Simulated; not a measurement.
How GdIn answers to pressure

```xyz
2
Lattice="3.8381 0.0000 0.0000 0.0000 3.8381 0.0000 0.0000 0.0000 3.7119" Properties=species:S:1:pos:R:3 pbc="T T T"
Gd    0.0000    0.0000    0.0000
In    1.9190    1.9190    1.8560
```

Structure from Materials Project entry mp-19819 (possibly hypothetical), not relaxed further.

Where the f shell is localised, expect the real compound to differ from this run without U.

The magnetic state is the one reached from the start moments; no search over orders was made, so it needn't be the ground state.

Spin–orbit coupling is left out, though it moves levels of the heavy atoms by tenths of an eV or more.

All numbers below come from DFT, PBEsol, all-electron LAPW, scalar-relativistic.

The runs use a Γ-centred 9×9×9 k mesh, Fermi–Dirac smearing of 0.05 eV, basis error target 0.25 meV/atom, spin-polarised from start moments Gd1 7 μB.

The cell is scaled evenly with fractional coordinates held.

| V/V(cell) | P (GPa) | cell moment (μB) |
| --- | --- | --- |
| 0.9800 | -1.17 | 7.198 |
| 1.0000 | -2.21 | 7.201 |
| 1.0200 | -3.14 | 7.201 |
| 1.0600 | -4.70 | 7.201 |

(1) From the rows at 0.9800 and 1.0200, what is the bulk modulus at the cell's volume?

(2) How does the moment scale with volume?

(3) Predict the row at V/V(cell) = 0.9405. How far is a linear estimate of P off?

Answers

(1) B = −ΔP/Δln V = −[(-3.14) − (-1.17)]/0.04001 = 49.2 GPa. This is the modulus at -2.21 GPa, not at zero pressure.

(2) dln M/dln V = ln(7.201/7.198)/0.04001 = 0.01: the moment hardly moves, as with a saturated or integer moment.

(3) P = 1.24 GPa, moment 7.183 μB. The linear estimate P(cell) − B ln(V/V(cell)) = 0.81 GPa misses by 0.43 GPa, since the modulus grows under compression.

Timing: 5 timed runs behind this (inputs of 2 atoms) needed 85 s to 1.9 min of wall time each (median 1.9 min), on one thread (processor not recorded). Launch command: `dft run input.yaml --threads 1 --pin off --max-ram 3072MiB --backend cpu --events-out ev --progress --plain --runs-dir out`. The program was a development build.
